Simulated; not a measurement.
A plane-wave DFT run (scalar-relativistic PAW potentials unless the input names others): input and command.

```yaml
crystal:
  lattice:
    - [4.1273947969, 0.2579621748, 0.2579621748]
    - [0.2579621748, 4.1273947969, 0.2579621748]
    - [0.2579621748, 0.2579621748, 4.1273947969]
  atoms:
    - { symbol: Sr, position: [0.0, 0.0, 0.0] }
    - { symbol: Tl, position: [0.5, 0.5, 0.5] }
basis:
  ecutwfc: 420
kpoints:
  mp_grid: { grid: [16, 16, 16], shift: [0.5, 0.5, 0.5] }
hamiltonian:
  xc: pbe
scf:
  occupations: { method: gaussian, width: 0.15 }
output:
  forces: true
  eigenvalues: true
  stress: true
```

```bash
dft run input.yaml --threads 1 --pin off --max-ram 2560MiB --backend cpu --events-out ev --progress --plain --runs-dir out
```

Abridged log:
```
Basis set: ecut = 420 eV, 1359 PW (Γ), exchange–correlation on 60×60×60 points (8 copies of the dense FFT grid, shifted against one another)
Bands: 16, of which v1, the nominal top of the filled ones, is band 12 counted from 1 (11 counted from 0)
Symmetry: 12 space group operations
k-points: 408 of 4096
SCF iter   1: F=—  HF=-14989.085625 eV  |F-HF|=—  |Δ(HF+E_count)|=         —  Δρ=1.16e-3  dr2=1.11e-3  ethr=1.77e-3  ⟨swp⟩=8.8  Hψ=41457  notcnv=0
SCF iter   2: F=—  HF=-14989.086626 eV  |F-HF|=—  |Δ(HF+E_count)|=   1.00e-3  Δρ=7.09e-4  dr2=4.57e-4  ethr=4.83e-6  ⟨swp⟩=3.0  Hψ=16205  notcnv=0
SCF iter   3: F=—  HF=-14989.086614 eV  |F-HF|=—  |Δ(HF+E_count)|=   1.17e-5  Δρ=1.49e-4  dr2=1.86e-5  ethr=1.99e-6  ⟨swp⟩=3.0  Hψ=11114  notcnv=0
SCF iter   4: F=—  HF=-14989.086620 eV  |F-HF|=—  |Δ(HF+E_count)|=   5.90e-6  Δρ=3.71e-5  dr2=9.77e-7  ethr=8.08e-8  ⟨swp⟩=2.1  Hψ=7740  notcnv=0
SCF iter   5: F=—  HF=-14989.086620 eV  |F-HF|=—  |Δ(HF+E_count)|=   4.59e-7  Δρ=1.52e-5  dr2=1.16e-7  ethr=4.25e-9  ⟨swp⟩=2.1  Hψ=10726  notcnv=0
SCF iter   6: F=-14989.086620 eV  HF=-14989.086620 eV  |F-HF|=8.98e-9  |Δ(HF+E_count)|=   2.72e-8  Δρ=3.82e-6  dr2=1.65e-8  ethr=4.35e-10  ⟨swp⟩=6.7  Hψ=31203  notcnv=0
SCF 1 converged in 6 iterations: F = -14989.086620 eV  dr2 = 1.65e-8
SCF converged after 6 iterations
Free energy (F): -14989.086620 eV
Harris-Foulkes:  -14989.086620 eV  (|F-HF|=8.98e-9)
Internal energy: -14989.071511 eV  (E = F + TS)
E sigma→0 (E₀):  -14989.079065 eV
Entropy (-TS):   -0.015110 eV (-7.555 meV/atom)
Fermi energy:    8.382250 eV
--- Forces (eV/Å), atoms counted from 1 ---
  atom   1  Sr     0.00000000     0.00000000     0.00000000
  atom   2  Tl     0.00000000     0.00000000     0.00000000
--- Stress (GPa, compression-positive) ---
        1.092789      -1.655017      -1.655017
       -1.655017       1.092789      -1.655017
       -1.655017      -1.655017       1.092789
  P = ⅓ Tr σ = 1.0928 GPa (10.928 kbar)
```

Apart from outputs and empty bands, the input differs from a reference run on usual settings in kpoints.mp_grid.shift: not typed → [0.5, 0.5, 0.5]. The reference, at the same geometry (not necessarily relaxed), gave pressure 1.11 GPa, largest force 0.000 eV/Å, no gap on the mesh. This run converged in 6 SCF iterations (reference: 6) with an energy at zero smearing 0.61 meV/atom below the reference's, pressure 1.09 GPa, largest force 0.000 eV/Å, no gap on the mesh.

Time: 24 s on 1 thread of AMD EPYC 7R43 64-Core Processor (Zen 3) (shared host), peak memory 0.66 GiB.